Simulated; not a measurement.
**Notes on AlCr₂B₂**

```xyz
5
Lattice="2.9557 0.0000 0.0000 1.4778 -5.5602 0.0000 0.0000 0.0000 -2.9861" Properties=species:S:1:pos:R:3 pbc="T T T"
Cr    1.4778   -3.9271    0.0000
Cr    2.9557   -1.6332    0.0000
Al    1.4778    0.0000   -1.4930
B     1.4778   -2.2907   -1.4930
B     2.9557   -3.2695   -1.4930
```

The numbers come from plane-wave PAW DFT: PBE, no spin polarisation, 420 eV, 9×9×8 Γ-centred k points, cold occupations (width 0.0707 eV). Nothing was relaxed.

Forces: The largest is on Cr1 (and as large on other atoms): 0.52 eV/Å, components (0.00, 0.52, 0.00). It makes 73° with the line to a nearest neighbour, B5 at 2.20 Å.
Stress: The pressure is -8.7 GPa (compression positive), so with the atoms held at these fractions the cell would first shrink. The principal stresses -10.3, -8.4, -7.5 GPa differ, so its shape would change too.
Formation energy: -0.45 eV an atom against the elements' usual phases (free molecules for gases, crystals otherwise, with no correction for O₂ or N₂), so it is bound against them; other compounds may still compete. Relaxing would lower it.
At the Fermi level: It is a metal, with about 3.5 states/eV a cell as the mean within 0.25 eV of the Fermi level, mostly Cr d (90 %).
Charges: Bader charges in e: Al +1.42, Cr +0.37, B -1.08. In the mean Al gives up most and B takes most.

Origin: a database entry at a rescaled volume. Caveats: no spin polarisation, so a magnetic state may lie lower.

Time and hardware: the run behind this (5 atoms in its input) took 1.7 min of wall time on one thread (processor not recorded). The program was a development build.
